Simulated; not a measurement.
# NaTl: projected DOS by orbital

```xyz
4
Lattice="0.0000 3.7353 3.7353 3.7353 0.0000 3.7353 3.7353 3.7353 0.0000" Properties=species:S:1:pos:R:3 pbc="T T T"
Na    3.7353    3.7353    3.7353
Na    5.6029    5.6029    5.6029
Tl    0.0000    0.0000    0.0000
Tl    1.8677    1.8677    1.8677
```

Atom numbers follow the list: Na1, Na2, Tl3, Tl4.

Structure: COD 1541020, as refined from experiment and not relaxed.

No spin–orbit coupling, which matters for the heavy atoms here.

Theory: DFT, PBE, all-electron LAPW, scalar-relativistic.

Settings: a Γ-centred 10×10×10 k mesh, Fermi–Dirac smearing of 0.05 eV, basis error target 1 meV/atom, no spin polarisation.

States per eV for one atom of each kind, in 0.4 eV bins named by their centres, from the Fermi level, projected on a minimal set of Löwdin-orthogonalised atomic shells; orbitals are real harmonics on the Cartesian axes, equal curves share a column, and empty bins are left out, as is all above 4.4 eV, near the top of the computed bands.

Tl3 5d:

```
# E all dz2=dx2-y2 dxz=dyz=dxy
-11.9 11.80 2.04 2.57
-11.5 13.04 2.94 2.38
-7.9 0.01 0.00 0.00
-7.5 0.01 0.00 0.00
-7.1 0.01 0.00 0.00
-5.9 0.01 0.00 0.00
-5.5 0.01 0.00 0.00
0.1 0.01 0.00 0.00
0.5 0.01 0.00 0.00
2.1 0.01 0.00 0.00
2.9 0.01 0.00 0.00
```

Tl3 6p:

```
# E all pz=px=py
-11.9 0.03 0.01
-11.5 0.04 0.01
-8.7 0.01 0.00
-8.3 0.05 0.02
-7.9 0.09 0.03
-7.5 0.16 0.05
-7.1 0.13 0.04
-6.7 0.04 0.01
-6.3 0.07 0.02
-5.9 0.17 0.06
-5.5 0.20 0.07
-5.1 0.10 0.03
-4.7 0.06 0.02
-4.3 0.04 0.01
-3.9 0.02 0.01
-3.5 0.01 0.00
-2.7 0.31 0.10
-2.3 0.63 0.21
-1.9 0.60 0.20
-1.5 0.76 0.25
-1.1 0.68 0.23
-0.7 0.61 0.20
-0.3 0.44 0.15
0.1 0.45 0.15
0.5 0.83 0.28
0.9 0.52 0.17
1.3 0.32 0.11
1.7 0.41 0.14
2.1 0.63 0.21
2.5 0.42 0.14
2.9 0.64 0.21
3.3 0.52 0.17
3.7 0.54 0.18
4.1 0.55 0.18
```

Na1 3s:

```
# E all
-11.9 0.01
-11.5 0.01
-8.7 0.06
-8.3 0.08
-7.9 0.07
-7.5 0.05
-7.1 0.01
-5.9 0.01
-5.5 0.02
-5.1 0.01
-2.7 0.07
-2.3 0.12
-1.9 0.08
-1.5 0.06
-1.1 0.03
-0.7 0.01
-0.3 0.01
0.1 0.10
0.5 0.20
0.9 0.11
1.3 0.07
1.7 0.11
2.1 0.21
2.5 0.08
2.9 0.33
3.3 0.29
3.7 0.27
4.1 0.22
```

Tl3 6s:

```
# E all
-11.9 0.03
-11.5 0.03
-8.7 0.10
-8.3 0.20
-7.9 0.34
-7.5 0.53
-7.1 0.39
-6.7 0.12
-6.3 0.19
-5.9 0.41
-5.5 0.43
-5.1 0.24
-4.7 0.17
-4.3 0.12
-3.9 0.09
-3.5 0.06
-3.1 0.03
-2.7 0.01
-2.3 0.06
-1.9 0.07
-1.5 0.07
-1.1 0.03
-0.7 0.02
-0.3 0.02
0.1 0.10
0.5 0.24
0.9 0.15
1.3 0.09
1.7 0.10
2.1 0.11
2.5 0.04
2.9 0.04
3.3 0.06
3.7 0.06
4.1 0.04
```

Cost: the run behind this (4 atoms in its input) needed 1.8 min of wall time on one thread (processor not recorded). The program was a development build.
